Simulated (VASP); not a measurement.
# As: convergence, self-consistent run

As, sheet, 4 atoms in the cell. PBE; PAW potentials As (PBE set). VASP 6.6.1.

Wanted: levels at the zone centre within 0.01 eV.

What the run is for: levels.

Levels at the zone centre: counted from the valence top at that point.

POSCAR:
```
As
1.0
    4.4700000000      0.0000000000      0.0000000000
    0.0000000000     -3.6500000000      0.0000000000
    0.0000000000      0.0000000000    -18.4200000000
As
4
Direct
    0.0000000000      0.0000000000      0.4343105320
    0.1200000000      0.0000000000      0.5656894680
    0.5000000000      0.5000000000      0.5656894680
    0.6200000000      0.5000000000      0.4343105320
```

The series start from Plane-wave cutoff (eV): 270; k-point mesh: 5 × 6 × 1; Precision mode (PREC): Accurate; Electronic algorithm: ALGO=Normal; Density mixing: defaults. Each series keeps the choices made before it, and each single choice may use up half of a tolerance.

## Plane-wave cutoff (eV)

| Plane-wave cutoff (eV) | Levels at the zone centre, largest deviation (eV) | SCF iterations | Time (s) |
|---|---|---|---|
| 210 | 0.001 | 23 | 54 |
| 240 | 0.000 | 23 | 53 |
| 270 | 0.000 | 23 | 57 |
| 320 | 0.000 | 23 | 81 |
| 380 | 0.000 | 23 | 88 |
| 480 | 0.000 | 23 | 134 |
| 550 (reference) | 0.000 | 23 | 162 |

Chosen: 210, the loosest value from which every tighter one stays within half of the tolerance.

## k-point mesh

| k-point mesh | Levels at the zone centre, largest deviation (eV) | SCF iterations | Time (s) |
|---|---|---|---|
| 2 × 2 × 1 | 0.037 | 23 | 22 |
| 2 × 3 × 1 | 0.014 | 22 | 22 |
| 3 × 3 × 1 | 0.004 | 22 | 27 |
| 3 × 4 × 1 | 0.003 | 22 | 24 |
| 4 × 5 × 1 | 0.004 | 23 | 44 |
| 5 × 6 × 1 | 0.002 | 23 | 54 |
| 6 × 8 × 1 | 0.000 | 23 | 78 |
| 8 × 10 × 1 | 0.001 | 23 | 118 |
| 10 × 12 × 1 (reference) | 0.000 | 23 | 204 |

Chosen: 3 × 3 × 1.

## Precision mode (PREC)

| Precision mode (PREC) | Levels at the zone centre, largest deviation (eV) | SCF iterations | Time (s) |
|---|---|---|---|
| SingleN | 0.000 | 22 | 28 |
| Normal | 0.000 | 22 | 22 |
| Accurate (reference) | 0.000 | 22 | 27 |

Chosen: SingleN.

The chosen value ran slower here than the next tighter one.

## Electronic algorithm

| Electronic algorithm | Levels at the zone centre, largest deviation (eV) | SCF iterations | Time (s) |
|---|---|---|---|
| ALGO=Normal | 0.000 | 22 | 28 |
| ALGO=Fast | 0.000 | 23 | 20 |
| ALGO=VeryFast | 0.000 | 23 | 14 |
| ALGO=All ISEARCH=1 | 0.000 | 18 | 18 |
| ALGO=All ISEARCH=0 | 0.000 | 18 | 20 |
| ALGO=Damped TIME=0.4 | 0.000 | 24 | 19 |
| ALGO=Damped TIME=0.1 | 0.000 | 38 | 26 |

Chosen: ALGO=VeryFast, the fastest of those that stay within half of the tolerance.

## Density mixing

| Density mixing | Levels at the zone centre, largest deviation (eV) | SCF iterations | Time (s) |
|---|---|---|---|
| defaults | 0.000 | 23 | 14 |
| AMIN=0.01 | 0.000 | 25 | 27 |
| AMIX=0.2 AMIN=0.01 | 0.000 | 26 | 25 |
| BMIX=3.0 AMIN=0.01 | 0.000 | 36 | 32 |
| AMIX=0.1 BMIX=0.0001 | 0.000 | 21 | 16 |
| AMIX=0.2 | 0.000 | 21 | 15 |
| MIXPRE=2 | 0.000 | 22 | 25 |
| AMIX=0.1 | 0.000 | 21 | 19 |

Chosen: defaults; no other choice that stays within half of the tolerance saves 30 % of the time.

## All choices together

| Input | Levels at the zone centre, largest deviation (eV) | Time (s) |
|---|---|---|
| the program's defaults (naive) | 0.009 | 6.4 |
| chosen settings | 0.005 | 14 |
| reference settings throughout | 0.000 | 476 |

The tolerance is met.

Values of the reference run: Levels at the zone centre: -1.232, 0, 0.5267 eV from the valence top at Gamma.

## The input

INCAR:
```
SYSTEM = As
GGA = PE ; LDIPOL = .True.
IDIPOL = 3 ; DIPOL = 0.5 0.5 0.500
ISMEAR = 0 ; SIGMA = 0.03
LWAVE = .False. ; LCHARG = .False.
ISIF = 0 ; PREC = SingleN
LASPH = .True. ; LREAL = .False.
ALGO = VeryFast ; EDIFF = 1E-6
NELM = 120 ; GGA_COMPAT = .False.
ENCUT = 210 ; EFERMI = MIDGAP
NELMDL = -8
```

KPOINTS:
```
Automatic mesh
0
Gamma
  3 3 1
  0 0 0
```

Commands:
```
cat potpaw_PBE.64/As/POTCAR > POTCAR
mpirun -np 1 vasp_std > vasp.out
```

The naive input happens to agree within the tolerance here, in 6.4 s.

Limits: The sheet's bonds weren't relaxed.

The chosen input took VASP 6.6.1 14 s on 1 core (AMD EPYC 7R43 (Zen 3)), a shared host.

## An input that fails: too few bands

VASP's message: The number of bands is not sufficient to hold all electrons. I am sorry, but this calculation does not make sense. If you want to calculate only selected states, you need to set either EFERMI or EREF. EREF specifies around which energy states are supposed to be calculated. I found NBANDS = 9, NELECT = ….

Changes against the starting input:
```
- NELM = 120
+ NELM = 61
+ NBANDS = 9
```
